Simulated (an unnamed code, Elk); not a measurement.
## Code against code: CsH (Fm-3m)

```
CELL_PARAMETERS angstrom
0.00000 3.18800 3.18800
3.18800 0.00000 3.18800
3.18800 3.18800 0.00000
ATOMIC_POSITIONS crystal
Cs 0.00000 0.00000 0.00000
H 0.50000 0.50000 0.50000
```

Cell and positions are as listed in the database, not relaxed. Both programs use PBEsol, scalar-relativistic bands, a 6×6×6 mesh for the density and a 12×12×12 mesh for the levels. Elk 11.2.3 with local patches: APW+lo, RKmax 7.5, extra and conduction local orbitals on the fine mesh. The unnamed code: LAPW with a basis error target of 1 meV/atom.

Question: Elk gives a gap of 2.150 eV and a least direct gap of 2.150 eV on the mesh. What does the unnamed code give?

Answer: 2.146 and 2.146 eV: differences of -4 and -4 meV.

Question: How do the interband spectra along x compare, as means of ε₂ over windows of 3 eV (independent particles; Gaussian lines of σ = 0.15 eV in the unnamed code, Lorentzian lines of half width 0.14 eV in Elk)?

Answer: 

```
window (eV)   Elk  unnamed  unnamed/Elk
     3 to 6  2.13    2.25        1.05
     6 to 9  1.34    1.32        0.99
    9 to 12  1.54    1.54        1.00
   12 to 15  2.25    2.31        1.03
   15 to 18  1.45    1.48        1.02
   18 to 21  0.47    0.45        0.96
   21 to 24  0.18    0.17        0.92
```

Lorentzian tails move some weight between windows, most of all next to a gap or a strong peak.

No band mass at Γ could be compared: the edges lie elsewhere.

Keep in mind: no spin-orbit coupling on heavy atoms; semilocal gaps are low, and what follows the gap (onsets, screening, light masses) shifts with it.

Time and hardware: 5 timed runs behind this (inputs of 2 atoms), on one thread of Intel Xeon 6975P-C (Granite Rapids) or Intel Xeon Platinum 8488C (Sapphire Rapids). Of these: PBEsol band structure in the unnamed code, 17 s. The times give a sense of scale. The hosts were shared, and the unnamed code was a development build.
